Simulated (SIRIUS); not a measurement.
# WN2 under changes of volume

One of the cells (9.578 Å³/atom); the others are scaled copies at fixed shape and fractional positions:

```
CELL_PARAMETERS angstrom
2.91641 0.00000 0.00000
-1.45821 2.52569 0.00000
0.00000 0.00000 3.90111
ATOMIC_POSITIONS crystal
W 0.66667 0.33333 0.50000
N 0.00000 0.00000 0.18175
N 0.00000 0.00000 0.81825
```

The cell comes from a database or a generator and needn't be the stable form of this composition.

| Item | Value |
| --- | --- |
| Program | SIRIUS 7.12.0 |
| Functional | PBEsol |
| Potentials or basis | all-electron FP-LAPW |
| Cutoff | 401 eV |
| Basis | apw+lo standard |
| k mesh | 10 × 10 × 7 |
| Occupations | fermi-dirac, width 0.05 eV |
| Spin | no spin polarisation |

```csv
volume (Å³/atom),energy over the lowest point (meV/atom),gap on the mesh (eV)
9.004,25.04,1.69
9.195,?,?
9.387,0.00,1.63
9.578,2.55,1.57
9.770,13.89,1.49
9.962,32.89,1.43
10.153,58.90,1.36
```

Problem. What does the run at 9.195 Å³/atom give?

Solution. Energy over the lowest point 7.12 meV/atom; gap on the mesh 1.66 eV.

Worked out: A Birch-Murnaghan fit of order 3 (a polynomial in V^(-2/3)) to the other rows has its minimum at 9.43 Å³/atom with B0 = V·E''(V) = 389 GPa and B' = 4.4 at fixed shape and positions, which overstates the stiffness. It gives 7.15 meV/atom at 9.195 Å³/atom, against the run's 7.12. A parabola through the other rows of the gap, of slope -1.81 eV per unit of ln V there, gives 1.66 eV, against the run's 1.66.

Energies are extrapolated to zero smearing.

Caveats: spin-orbit coupling is left out, which moves the levels of the heavy elements; an odd mesh through Γ misses points on the zone boundary, where band edges often lie.

Timing: 7 timed runs behind this (PBEsol equation of state; inputs of 3 atoms) took 4.2 to 7.4 min of wall time each (median 4.6 min), on 2 threads of Arm Neoverse V1. The hosts were shared with other jobs, which can slow a run.
